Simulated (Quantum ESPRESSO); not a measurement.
**AlAs under changes of volume**

One of the cells (22.675 Å³/atom); the others are scaled copies at fixed shape and fractional positions:

```
CELL_PARAMETERS angstrom
0.00000 2.83040 2.83040
2.83040 0.00000 2.83040
2.83040 2.83040 0.00000
ATOMIC_POSITIONS crystal
As 0.75000 0.75000 0.75000
Al 0.00000 0.00000 0.00000
```

* Program: Quantum ESPRESSO 7.5
* Functional: B86bPBE
* Potentials or basis: PseudoDojo 0.4.1 SR PBE standard
* Cutoff: 1143 eV
* Density cutoff: 4572 eV
* k mesh: 8 × 8 × 8
* Occupations: fermi-dirac, width 0.05 eV
* Spin: no spin polarisation

```tsv
volume (Å³/atom)	energy over the lowest point (meV/atom)	pressure (GPa)	gap on the mesh (eV)
21.314	?	?	?
21.768	34.03	6.4	1.40
22.221	18.59	4.5	1.44
22.675	8.09	2.9	1.47
23.128	2.03	1.4	1.51
23.582	0.00	0.0	1.54
24.035	1.60	-1.2	1.57
```

Q: What does the run at 21.314 Å³/atom give?

A: Energy over the lowest point 54.92 meV/atom; pressure 8.4 GPa; gap on the mesh 1.36 eV.

Worked out: A Birch-Murnaghan fit of order 3 (a polynomial in V^(-2/3)) to the other rows has its minimum at 23.60 Å³/atom with B0 = V·E''(V) = 66 GPa and B' = 4.3. It gives 54.98 meV/atom at 21.314 Å³/atom, against the run's 54.92, and -dE/dV = 8.4 GPa, against 8.4. A straight line through the other rows of the gap, of slope 1.72 eV per unit of ln V, extrapolates to 1.37 eV, against the run's 1.36.

Energies are extrapolated to zero smearing.

Caveats: the potentials were made for another functional, which shifts forces and pressure.

A mesh can miss the band edges. Spin-orbit coupling on As is left out.

Cost: 7 timed runs behind this (B86bPBE single point; inputs of 2 atoms) took 22 to 27 s of wall time each (median 25 s), on one thread of Arm Neoverse V2. Launch command: `OMP_NUM_THREADS=1 pw.x -in pw.in > pw.out`. The hosts were shared, so the times are rough.
